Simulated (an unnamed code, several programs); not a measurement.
YOF (started from an entry of an open crystallographic database), relaxed with r2SCAN in the unnamed code (plane waves, PAW): the symmetry is R-3m (No. 166, trigonal); conventional cell a = 3.797 Å, c = 18.903 Å, 13.11 Å³ an atom. Y is surrounded by 4 O at 2.26–2.27 Å and 4 F at 2.42–2.43 Å; O is surrounded by 4 Y at 2.26–2.27 Å; F is surrounded by 4 Y at 2.42–2.43 Å. The cell was then scaled with its shape and fractional coordinates held, which makes it stiffer than a relaxed compression. Calculated for a static, non-magnetic cell.

```csv
V (Å³/atom),E (meV/atom)
12.323,25.11
12.716,5.97
13.109,0.00
13.896,20.18
```

Question: Pass a cubic E = c₀ + c₁u + c₂u² + c₃u³, with u = V − 13.011 Å³, through these points.

Answer: c₀ = 0.36, c₁ = -7.336, c₂ = 38.117, c₃ = -5.1059 (meV and Å³).

Question: Where is the minimum, and what bulk modulus follows?

Answer: dE/du = 0 at u = +0.098, so V₀ = 13.11 Å³. B = V₀ d²E/dV² = 13.11 × (2c₂ + 6c₃u) = 13.11 × 73.226 = 960 meV/Å³, and 1 meV/Å³ is 0.16022 GPa: 154 GPa. A third-order Birch-Murnaghan fit to all five points gives 13.11 Å³ and 152 GPa.

Question: Predict the energy and the pressure at the withheld volume, 13.502 Å³.

Answer: With u = +0.491: E ≈ 5.34 meV and P = −dE/dV ≈ -4.23 GPa. The run gives 5.28 meV and, from its stress, -4.22 GPa.

Cost: 5 of the runs behind this (r2SCAN single point; inputs of 6 atoms) took 8.8 to 11 s of wall time each (median 9.3 s), on 2 threads of Arm Neoverse N1. Launch command: `dft run input.yaml --threads 2 --pin off --max-ram 3686MiB --backend cpu --events-out ev --progress --plain --runs-dir out`. The hosts were shared, and the unnamed code was a development build.
